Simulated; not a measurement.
Stationary points along a deformation path in AlGaN2

Level of theory: DFT PBE, scalar-relativistic, plane waves, PAW. Settings: plane waves to 420 eV, k-mesh 8×8×6 (Γ-centred), Gaussian smearing 0.05 eV. No spin polarisation. Energies are free energies at this smearing, counted from the undisturbed cell; pressure is positive in compression.

Zero of the scan (as given, not relaxed at this level; it stands at 5.1 GPa, and it needn't be the usual structure):

```
Al Ga N
1.0
     3.14088    0.00000    0.00000
     0.00000    3.14088    0.00000
     0.00000    0.00000    4.42384
Al Ga N
1 1 2
Cartesian
  1.5704 1.5704 2.2119
  0.0000 0.0000 0.0000
  1.5704 0.0000 3.2660
  0.0000 1.5704 1.1579
```

At fixed volume and fractional coordinates, lengths along (0.000, 0.000, 1.000) are scaled against those across it; ρ is that ratio over its starting value. V = 10.910 Å³/atom. Δσ is the stress along the axis less the mean stress across it (compression positive).

```csv
ρ,ΔE (meV/atom),Δσ (GPa),space group
0.800,98.2,16.82,P-4m2
0.850,56.4,13.49,P-4m2
0.920,16.8,8.28,P-4m2
0.960,4.3,4.51,P-4m2
1.000,0.0,-0.05,P-4m2
1.050,7.4,-6.97,P-4m2
1.100,30.6,-15.27,P-4m2
1.200,129.1,-35.69,P-4m2
1.300,301.6,-60.12,P-4m2
```

Problem. How does the stress give the slope of the energy, and where is the energy stationary?

Solution. Along the path d ln(length) is 2/3 d ln ρ on the axis and −1/3 d ln ρ across it, so dE/d ln ρ = −(2/3) V Δσ: the energy falls with ρ where Δσ is positive. Δσ vanishes or changes sign between ρ = 0.960 and 1.000, a minimum (near 1.00 by linear interpolation). Pairs of stationary points between two samples would go unseen, and could change a minimum read from distant neighbours into a maximum.

Problem. Integrate that slope from ρ = 1 to 1.200 by the trapezoid rule.

Solution. With V/N in Å³ and 1 eV/Å³ = 160.2 GPa the slopes at ρ = 1.000, 1.050, 1.100, 1.200 are 2, 316, 693, 1620 meV/atom per unit of ln ρ. The steps add 7.8 + 23.5 + 100.7 = 131.9 meV/atom, against 129.1 from the energies; the trapezoid rule misses the curvature of the slope within each step.

Forces appear on the atoms along this scan, and letting them relax would lower the energy and soften the response.

Timing: 9 of the runs behind this (PBE single point; inputs of 4 atoms) took 2 to 2.7 s of wall time each (median 2.1 s), on one thread (processor not recorded). Launch command: `dft run input.yaml --threads 1 --pin off --max-ram 1228MiB --backend cpu --events-out ev --progress --plain --runs-dir out`. The program was a development build.
